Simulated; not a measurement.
# HfPbO3 (Pm-3m): notebook

The runs below take HfPbO3 through relaxation of cell and atoms, with PBEsol.

Program: an electronic-structure code. These are calculated values, not measurements. Logs are shortened: lines on timing, memory, paths and dates and some standing lists are left out, and cuts for length are marked.

### Step 1. Starting point

The structure is cubic, space group Pm-3m (No. 221). The conventional cell has a = 4.155 Å, b = 4.155 Å, c = 4.155 Å, α = 90.00°, β = 90.00°, γ = 90.00°. Around Pb (site symmetry m-3m) lie 12 O at 2.94 Å. Hf (site symmetry m-3m) is surrounded by 6 O at 2.08 Å. Around O (site symmetry 4/mmm) lie 2 Hf at 2.08 Å.

The cell comes from a database or a generator and needn't be the stable form of this composition.

### Step 2. Relaxation of cell and atoms, PBEsol

input.yaml

```yaml
crystal:
  lattice:
    - [4.155481, 0.0, 0.0]
    - [0.0, 4.155481, 0.0]
    - [0.0, 0.0, 4.155481]
  atoms:
    - { symbol: Pb, position: [0.0, 0.0, 0.0] }
    - { symbol: Hf, position: [0.5, 0.5, 0.5] }
    - { symbol: O, position: [0.5, 0.5, 0.0] }
    - { symbol: O, position: [0.5, 0.0, 0.5] }
    - { symbol: O, position: [0.0, 0.5, 0.5] }
hamiltonian:
  xc: pbesol
  pseudopotentials: { kind: paw }
kpoints:
  mp_grid: { grid: [7, 7, 7] }
scf:
  occupations: { method: fermi_dirac, width: 0.05 }
output:
  forces: true
  stress: true
  eigenvalues: true
relax:
  f_tol: 0.01
  max_steps: 40
  cell: { stress_tol: 0.05 }
```

Potentials or basis: built-in PAW.

Run with:

```console
> dft run input.yaml --threads 2 --pin off --max-ram 5632MiB --backend cpu --events-out ev --progress --plain --runs-dir out
```

Log:

```text
Warning: RAYON_NUM_THREADS=2 ignored (pool sized by the plan → 2); use --threads N
Engine: dft, aarch64-unknown-linux-gnu
Pseudopotentials: kind: paw
Pseudopotential: Pb, paw, valence charge 14, recommended cutoff 420 eV (normal), Pb.paw
Pseudopotential: Hf, paw, valence charge 26, recommended cutoff 420 eV (normal), Hf.paw
Pseudopotential: O, paw, valence charge 6, recommended cutoff 420 eV (normal), O.paw
Functional definition: PBEsol
  exchange = pbesol_x
  correlation = pbesol_c
Crystal: 5 atoms, lattice volume = 71.757 Å³
Basis set: ecut = 420 eV, 1365 PW (Γ), exchange–correlation on 60×60×60 points (8 copies of the dense FFT grid, shifted against one another)
Bands: 35, of which v1, the nominal top of the filled ones, is band 29 counted from 1 (28 counted from 0)
Symmetry: 48 space group operations
Space group: Pm-3m (ITA 221), of the structure as read, at distance tolerance 4.2e-5 Å
k-points: 20 of 343
Non-local potential: Pb, projectors of the file, l = 0: 2, l = 1: 2, l = 2: 2, l = 3: 2
Non-local potential: Hf, projectors of the file, l = 0: 3, l = 1: 2, l = 2: 2, l = 3: 3
Non-local potential: O, projectors of the file, l = 0: 2, l = 1: 2, l = 2: 1
PAW form: soft (Blöchl's): semilocal exchange-correlation on the pseudo side does not see the compensation charge
PAW frozen core: Pb, regenerated for the run's functional, and the local potential with it (the file was generated under x = pbe(κ = 0.804, μ = 0.2195149727645171), c = pbe(β = 0.06672455060314922))
PAW frozen core: Hf, regenerated for the run's functional, and the local potential with it (the file was generated under x = pbe(κ = 0.804, μ = 0.2195149727645171), c = pbe(β = 0.06672455060314922))
PAW frozen core: O, regenerated for the run's functional, and the local potential with it (the file was generated under x = pbe(κ = 0.804, μ = 0.2195149727645171), c = pbe(β = 0.06672455060314922))
PAW one-centre angular grid: Pb, 590 points (default); XC on 64 Gauss nodes
PAW one-centre angular grid: Hf, 590 points (default); XC on 64 Gauss nodes
PAW one-centre angular grid: O, 110 points (default); XC on 64 Gauss nodes
Initial density: superposition of atomic densities (neutral atoms: chi_scale 0, normalization atom), corrected by the library's trained network
Initial wavefunctions: pseudopotential atomic-orbital guess
Functional: x = pbesol(κ = 0.804, μ = 0.12345679012345678), c = pbesol(β = 0.046)
SCF iter   1: F=—  HF=-29040.487230 eV  |F-HF|=—  |Δ(HF+E_count)|=         —  Δρ=1.76e-2  dr2=1.96e-1  ethr=1.77e-3  ⟨swp⟩=6.5  Hψ=2715  notcnv=0
preconditioner: auto → Resta (q_TF=auto, 2.633 Å⁻¹)  ε∞=5.0  [insulator: Δε(μ)=2.436 eV  Ē_g=16.321 eV  σ=0.050 eV  W_gap=1.00  n_scr=26 (ndim 8)  ℏωp=32.8 eV  f_vac=0.007  D(μ)=0.00/eV (n_scr^D=0)  ε∞_Penn≈5.0]
SCF iter   2: F=—  HF=-29040.446308 eV  |F-HF|=—  |Δ(HF+E_count)|=   4.09e-2  Δρ=5.72e-3  dr2=2.58e-2  ethr=3.38e-4  ⟨swp⟩=2.0  Hψ=984  notcnv=0  defer=31
SCF iter   3: F=—  HF=-29040.440653 eV  |F-HF|=—  |Δ(HF+E_count)|=   5.65e-3  Δρ=1.18e-3  dr2=7.58e-4  ethr=4.45e-5  ⟨swp⟩=2.0  Hψ=1190  notcnv=0  defer=31
SCF iter   4: F=—  HF=-29040.440489 eV  |F-HF|=—  |Δ(HF+E_count)|=   1.64e-4  Δρ=2.08e-4  dr2=1.67e-5  ethr=1.31e-6  ⟨swp⟩=2.0  Hψ=1203  notcnv=0  defer=31
SCF iter   5: F=—  HF=-29040.440517 eV  |F-HF|=—  |Δ(HF+E_count)|=   2.74e-5  Δρ=4.30e-5  dr2=1.62e-6  ethr=2.88e-8  ⟨swp⟩=2.0  Hψ=1257  notcnv=0  defer=31
SCF iter   6: F=—  HF=-29040.440513 eV  |F-HF|=—  |Δ(HF+E_count)|=   3.64e-6  Δρ=2.70e-5  dr2=4.89e-7  ethr=2.80e-9  ⟨swp⟩=2.0  Hψ=1245  notcnv=0  defer=31
SCF iter   7: F=-29040.440513 eV  HF=-29040.440513 eV  |F-HF|=1.12e-8  |Δ(HF+E_count)|=   1.30e-7  Δρ=4.61e-6  dr2=2.83e-8  ethr=1.72e-10  ⟨swp⟩=8.1  Hψ=3125  notcnv=0
SCF 1 converged in 7 iterations: F = -29040.440513 eV  dr2 = 2.83e-8
relax step   1: F+E_penalty+E_count = -29040.44051286 eV  Δ(F+E_penalty+E_count) = +0.000e0 eV  max|allowed force component| = 5.819e-28 eV/Å  Δτ_max = 0.0000 Å  P = -4.420 GPa  Ω = 71.757 Å³  (7 SCF iters, dr2 threshold 1.00e-7 eV, accepted)
[... 18 lines left out ...]
relax step   6: F+E_penalty+E_count = -29040.46731602 eV  Δ(F+E_penalty+E_count) = -2.486e-4 eV  max|allowed force component| = 1.883e-29 eV/Å  Δτ_max = 0.0000 Å  P = -0.002 GPa  Ω = 69.876 Å³  energy of the carried Pulay correction = +2.195e-4 eV  (6 SCF iters, dr2 threshold 5.98e-8 eV, accepted)
[... 11 lines left out ...]
relax step   7: F+E_penalty+E_count = -29040.46710320 eV  Δ(F+E_penalty+E_count) = +2.128e-4 eV  max|allowed force component| = 1.835e-29 eV/Å  Δτ_max = 0.0000 Å  P = -0.005 GPa  Ω = 69.876 Å³  stress off target by 4.96e-3 GPa  SCF on the basis re-selected at this cell (its energy is not comparable with the rows above)  (6 SCF iters)
basis re-selected at this cell: Δ(F+E_penalty+E_count) = +2.128e-4 eV, ΔP = -0.003 GPa vs the last step (what re-selecting the basis moved, of the pressure what is left beyond the Pulay correction that the steps carried, after the strain that the cell walked since its last selection, with what the two solves' SCF thresholds leave and, on support functions, any second-order correction that the steps lacked; it is no measure of the basis error at this ecutwfc). This SCF's stress stands 4.96e-3 GPa from its target on what of the cell is left free (relax.cell.stress_tol is 5.00e-2 GPa) and its largest allowed force component is 1.84e-29 eV/Å (relax.f_tol is 1.00e-2 eV/Å): within both
SCF converged after 6 iterations
Free energy (F): -29040.467103 eV
Harris-Foulkes:  -29040.467103 eV  (|F-HF|=0.00e0)
Internal energy: -29040.467103 eV  (E = F + TS)
E sigma→0 (E₀):  -29040.467103 eV
Fermi energy:    12.810678 eV
--- Per-component energies (eV) ---
  E_band       = -58.736419
  E_kinetic    = 1231.212643
  E_local      = -8166.053219  (includes V_loc(G=0)·N_el)
  E_nonlocal   = -739.250816
  E_hartree    = 3656.074298
  E_xc         = -736.092221
  E_vxc        = -679.938968  (∫ρ·V_xc dr)
  E_paw        = -17516.722501  (= ΣΔE_a)
  E_vpaw       = 983.137906  (= ΣTr[D̂ρ^β])
  E_aug_tail   = 0.007467  (compensation charges beyond the density's cutoff)
  E_ewald      = -6771.061827
  E_core_change = 1.419072  (= ΣΔE_core)
  E_smearing   = -0.000000  (= −TS)
  E_closure    = 0.000000  (closes the sum)
  Σ components = -29040.467103   (vs F -29040.467103, Δ=0.00e0)
--- Forces (eV/Å), atoms counted from 1 ---
  atom   1  Pb     0.00000000    -0.00000000    -0.00000000
  atom   2  Hf     0.00000000     0.00000000    -0.00000000
  atom   3  O      0.00000000    -0.00000000     0.00000000
  atom   4  O     -0.00000000     0.00000000     0.00000000
  atom   5  O      0.00000000     0.00000000     0.00000000
  max |Σ_I F_I| component: 1.34e-29 eV/Å
--- Stress (GPa, compression-positive) ---
       -0.004960       0.000000       0.000000
        0.000000      -0.004960      -0.000000
        0.000000      -0.000000      -0.004960
  P = ⅓ Tr σ = -0.0050 GPa (-0.050 kbar)
--- Band table (eV; the first three rows and the last of 20) ---
  k-point 0: bands = ["-48.1559", "-17.0122", "-17.0122", "-17.0122", "-5.6157", "-4.8920", "-4.8920", "-4.0901", "-4.0901", "-4.0901", "-3.9432", "-3.9432", "1.9784", "1.9784", "1.9784", "2.0224", "2.0224", "2.0224", "2.0276", "5.3406", "8.7255", "8.7255", "8.7255", "10.4810", "10.4810", "10.4810", "11.1306", "11.1306", "11.1306", "15.6952", "15.6952", "15.6952", "18.1013", "18.1013", "18.1013"]
[... 3 lines left out ...]
--- Relaxed structure (5 steps of the walk, 5 accepted, 2 SCFs on fresh bases) ---
  F+E_penalty+E_count = -29040.46710320 eV   max|allowed force component| = 1.835e-29 eV/Å   (the final SCF, on the basis selected at the relaxed cell)
  cell:  # Å, volume = 69.8762 Å³
    - [4.11885333285503, -5.520999173910076e-33, 6.419766481290786e-34]
    - [-5.264208514658445e-33, 4.11885333285503, 2.0061770254033706e-33]
    - [3.851859888774472e-34, 2.0061770254033706e-33, 4.11885333285503]
  atoms:
    - { symbol: Pb, position: [-6.797521759032308e-35, -5.994178278612047e-34, -3.151578270199316e-34] }
    - { symbol: Hf, position: [0.5, 0.5, 0.5] }
    - { symbol: O, position: [0.5, 0.5, 2.471826094276017e-35] }
    - { symbol: O, position: [0.5, 5.129039145619037e-34, 0.5] }
    - { symbol: O, position: [-4.696469579116275e-34, 0.5, 0.5] }
```

Run time: 15 s. Hardware: 2 threads of Arm Neoverse V1, shared host; peak memory 0.4 GiB.

What came out:

- Free energy: -29040.4671 eV
- Relaxed volume: 13.98 Å³/atom
- Relaxed cell: a = 4.119 Å, b = 4.119 Å, c = 4.119 Å, α = 90.00°, β = 90.00°, γ = 90.00°
- Space group after relaxing (to 0.05 Å): Pm-3m (No. 221)
- Energy gained by relaxing: 5.3 meV/atom
- Ionic steps: 7
- Pressure after relaxing: 0.0 GPa
- Band gap on the k mesh: 2.71 eV, indirect (least direct gap 2.77 eV)

The path:
```csv
step,energy change (eV),largest force (eV/Å),volume (Å³)
1,0.0000,0.0000,71.76
2,-0.0293,0.0000,69.05
3,-0.0323,0.0000,69.97
4,-0.0324,0.0000,69.94
5,-0.0266,0.0000,69.94
6,-0.0268,0.0000,69.88
7,-0.0266,0.0000,69.88
```

Final structure:
```yaml
crystal:
  lattice:
    - [4.11885, 0.00000, 0.00000]
    - [0.00000, 4.11885, 0.00000]
    - [0.00000, 0.00000, 4.11885]
  atoms:
    - { symbol: Pb, position: [0.00000, 0.00000, 0.00000] }
    - { symbol: Hf, position: [0.50000, 0.50000, 0.50000] }
    - { symbol: O, position: [0.50000, 0.50000, 0.00000] }
    - { symbol: O, position: [0.50000, 0.00000, 0.50000] }
    - { symbol: O, position: [0.00000, 0.50000, 0.50000] }
```

Levels at points of the mesh, in eV from the valence-band top:
```
           k point  band 26  band 27  band 28  band 29  band 30  band 31  band 32  band 33
(0.00, 0.00, 0.00)    -0.91    -0.26    -0.26    -0.26     4.30     4.30     4.30     6.71
```

Caveat: odd divisions of the mesh miss points on the zone boundary, where band edges often lie, so the gap on the mesh can be too wide; the plane-wave basis is chosen anew once the cell has moved, so the energies of steps on either side of that aren't comparable; the pressure holds a Pulay correction of +0.6 GPa for the finite cutoff; spin-orbit coupling is left out, which as a rule narrows the gap of such compounds by several tenths of an eV; the PAW data sets come from PBE, with cores solved anew for the run's functional, which leaves a small shift of forces and pressure. A k mesh can miss the band edges.

### Step 3. Relaxation of cell and atoms, PBEsol, target pressure 2 GPa, at which the enthalpy is minimised

Edit input.yaml of step 2 so:

```diff
@@ -25,2 +25,2 @@
   max_steps: 40
-  cell: { stress_tol: 0.05 }
+  cell: { stress_tol: 0.05, p_target: 2.0 }
```

Potentials or basis: built-in PAW.

Run with:

```console
> dft run input.yaml --threads 2 --pin off --max-ram 5632MiB --backend cpu --events-out ev --progress --plain --runs-dir out
```

Wall time 16 s (2 threads of Arm Neoverse V1, shared host); peak memory 0.4 GiB.

Results (log left out):

```yaml
Free_energy: -29040.4620 eV
Relaxed_volume: 13.82 Å³/atom
Relaxed_cell: a = 4.104 Å, b = 4.104 Å, c = 4.104 Å, α = 90.00°, β = 90.00°, γ = 90.00°
Space_group_after_relaxing_to_0.05_Å: Pm-3m (No. 221)
Energy_change_on_relaxing_the_enthalpy_is_what_falls: -4.3 meV/atom
Ionic_steps: 7
Pressure_after_relaxing: 2.0 GPa
Band_gap_on_the_k_mesh: 2.75 eV, indirect (least direct gap 2.78 eV)
```

The path:
```tsv
step	energy change (eV)	largest force (eV/Å)	volume (Å³)
1	0.0000	0.0000	71.76
2	-0.0033	0.0000	67.85
3	-0.0312	0.0000	69.26
4	-0.0306	0.0000	69.19
5	-0.0223	0.0000	69.19
6	-0.0217	0.0000	69.11
7	-0.0215	0.0000	69.11
```

Final structure:
```cif
data_structure
_symmetry_space_group_name_H-M 'P 1'
_symmetry_Int_Tables_number 1
_cell_length_a 4.1037
_cell_length_b 4.1037
_cell_length_c 4.1037
_cell_angle_alpha 90.000
_cell_angle_beta 90.000
_cell_angle_gamma 90.000
_cell_volume 69.11
loop_
_atom_site_label
_atom_site_type_symbol
_atom_site_fract_x
_atom_site_fract_y
_atom_site_fract_z
_atom_site_occupancy
Pb1 Pb 0.00000 0.00000 0.00000 1
Hf1 Hf 0.50000 0.50000 0.50000 1
O1 O 0.50000 0.50000 0.00000 1
O2 O 0.50000 0.00000 0.50000 1
O3 O 0.00000 0.50000 0.50000 1
```

Levels at points of the mesh, in eV from the valence-band top:
```csv
k point,band 25,band 26,band 27,band 28,band 29,band 30,band 31,band 32,band 33,band 34
"(0.00, 0.00, 0.00)",-0.93,-0.93,-0.24,-0.24,-0.24,4.33,4.33,4.33,6.80,6.80
```

Caveat: odd divisions of the mesh miss points on the zone boundary, where band edges often lie, so the gap on the mesh can be too wide; the plane-wave basis is chosen anew once the cell has moved, so the energies of steps on either side of that aren't comparable; the pressure holds a Pulay correction of +0.6 GPa for the finite cutoff; spin-orbit coupling is left out, which as a rule narrows the gap of such compounds by several tenths of an eV; the PAW data sets come from PBE, with cores solved anew for the run's functional, which leaves a small shift of forces and pressure.

### Step 4. Relaxation of cell and atoms, PBEsol, target pressure 5 GPa, at which the enthalpy is minimised

Edit input.yaml of step 3 so:

```diff
@@ -25,2 +25,2 @@
   max_steps: 40
-  cell: { stress_tol: 0.05, p_target: 2.0 }
+  cell: { stress_tol: 0.05, p_target: 5.0 }
```

Run with:

```console
> dft run input.yaml --threads 2 --pin off --max-ram 5632MiB --backend cpu --events-out ev --progress --plain --runs-dir out
```

Wall time 16 s (2 threads of Arm Neoverse V1, shared host); peak memory 0.4 GiB.

Results (log left out):

* Free energy: -29040.4390 eV
* Relaxed volume: 13.61 Å³/atom
* Relaxed cell: a = 4.082 Å, b = 4.082 Å, c = 4.082 Å, α = 90.00°, β = 90.00°, γ = 90.00°
* Space group after relaxing (to 0.05 Å): Pm-3m (No. 221)
* Energy change on relaxing (the enthalpy is what falls): +0.3 meV/atom
* Ionic steps: 7
* Pressure after relaxing: 5.0 GPa
* Band gap on the k mesh: 2.79 eV, direct

The path:
```tsv
step	energy change (eV)	largest force (eV/Å)	volume (Å³)
1	0.0000	0.0000	71.76
2	0.0857	0.0000	66.07
3	-0.0160	0.0000	68.29
4	-0.0119	0.0000	68.14
5	-0.0016	0.0000	68.14
6	0.0012	0.0000	68.03
7	0.0015	0.0000	68.03
```

Final structure:
```
CELL_PARAMETERS angstrom
4.08227 0.00000 0.00000
0.00000 4.08227 0.00000
0.00000 0.00000 4.08227
ATOMIC_POSITIONS crystal
Pb 0.00000 0.00000 0.00000
Hf 0.50000 0.50000 0.50000
O 0.50000 0.50000 0.00000
O 0.50000 0.00000 0.50000
O 0.00000 0.50000 0.50000
```

Levels at points of the mesh, in eV from the valence-band top:
```csv
k point,band 25,band 26,band 27,band 28,band 29,band 30,band 31,band 32,band 33,band 34
"(0.00, 0.00, 0.00)",-0.96,-0.96,-0.22,-0.22,-0.22,4.36,4.36,4.36,6.91,6.91
```

Caveat: odd divisions of the mesh miss points on the zone boundary, where band edges often lie, so the gap on the mesh can be too wide; the plane-wave basis is chosen anew once the cell has moved, so the energies of steps on either side of that aren't comparable; the pressure holds a Pulay correction of +0.6 GPa for the finite cutoff; spin-orbit coupling is left out, which as a rule narrows the gap of such compounds by several tenths of an eV; the PAW data sets come from PBE, with cores solved anew for the run's functional, which leaves a small shift of forces and pressure.

### Step 5. Summary

```csv
cell,target pressure (GPa),gap on the mesh (eV),pressure (GPa)
relaxed,0,2.71,0.0
relaxed to 2 GPa,2,2.75,2.0
relaxed to 5 GPa,5,2.79,5.0
```

Alike in all rows: task relaxation of cell and atoms; level PBEsol; potentials or basis built-in PAW; no spin polarisation; k mesh 7 × 7 × 7; cutoff (eV) 420; smearing fermi-dirac 0.05 eV.

Caveats: odd divisions of the mesh miss points on the zone boundary, where band edges often lie, so the gap on the mesh can be too wide; the plane-wave basis is chosen anew once the cell has moved, so the energies of steps on either side of that aren't comparable; spin-orbit coupling is left out, which as a rule narrows the gap of such compounds by several tenths of an eV; the PAW data sets come from PBE, with cores solved anew for the run's functional, which leaves a small shift of forces and pressure.

Total energies depend on the potentials used, so only differences within one code and one set of settings carry meaning.
